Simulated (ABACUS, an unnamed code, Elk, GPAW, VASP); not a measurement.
**Mo: energy against volume and a worked fit**

The structure is cubic, space group Im-3m (No. 229). Conventional cell: a = 3.168 Å, b = 3.168 Å, c = 3.168 Å, α = 90.00°, β = 90.00°, γ = 90.00°. Mo (site symmetry m-3m) has 8 Mo at 2.74 Å as nearest neighbours.

The cell was scaled at fixed shape and fractions and run with VASP, PBE PAW files Mo_sv, 520 eV; PBE, k mesh 12 × 12 × 12 on the cell of 1 atom, fermi-dirac occupations of 0.05 eV, no spin polarisation, no spin-orbit coupling. Energies are those that the program minimises, any entropy of the smearing included. For a metal such a mesh isn't converged to the digits shown.

| V (Å³/atom) | energy over the lowest row (meV/atom) |
| --- | --- |
| 14.9381 | 43.41 |
| 15.2560 | 16.75 |
| 15.5738 | ? |
| 15.8916 | 0.00 |
| 16.2095 | 7.47 |
| 16.5273 | 24.07 |
| 16.8451 | 48.88 |

Fit the third-order Birch-Murnaghan form, give V0, B0 and B′, and predict the energy left open.

With y = (V0/V)^(2/3), E = E0 + (9 V0 B0/16) [(y - 1)³ B′ + (y - 1)² (6 - 4y)]. Least squares through the rows shown give V0 = 15.8127 Å³/atom, E0 = -0.32 meV, B0 = 261.8 GPa (1 eV/Å³ = 160.218 GPa) and B′ = 4.34, with a largest miss of 0.01 meV. At V = 15.5738 the form with these constants gives 2.71 meV; the run gave 2.72 meV an atom. Other set-ups at this level, from all their volumes (Å³/atom, GPa): ABACUS, PseudoDojo NC SR 0.4.1 PBE standard, plane waves: V0 15.801, B0 261.4; the unnamed code, unnamed-code PAW (earlier soft set): V0 15.778, B0 262; Elk, all-electron APW+lo, large basis: V0 15.780, B0 262; GPAW, GPAW PAW data sets (gpaw-data 1.2.1): V0 15.759, B0 259.5. Measured volume: 15.59 Å³/atom at 298.15 K (a printed reference work), so the fit lies +1.4 % from it. The runs are for a static lattice.

Cost of the runs:

|  | VASP | ABACUS | unnamed code | Elk | GPAW |
| --- | --- | --- | --- | --- | --- |
| wall time | - | - | 5.8 s | - | - |
| run on | 1 core | 4 cores (one MPI rank each) | 1 thread | 4 threads | 1 thread |
| processor | Intel Xeon Platinum 8559C (Emerald Rapids) | Intel Xeon 6975P-C (Granite Rapids) | Intel Xeon at 2.3 GHz | Arm Neoverse V2 | AMD EPYC 7R43 (Zen 3) |
| launch command | `mpirun -np 1 vasp_std > vasp.out` | `OMP_NUM_THREADS=1 mpirun -np 4 abacus > log` | not recorded | `OMP_NUM_THREADS=4 elk` | `OMP_NUM_THREADS=1 python run.py` |

Each run was timed once on a shared host, so it is rough. The unnamed code's time covers its whole scan over volumes. A run may also have computed things that aren't shown. The unnamed code was a development build.
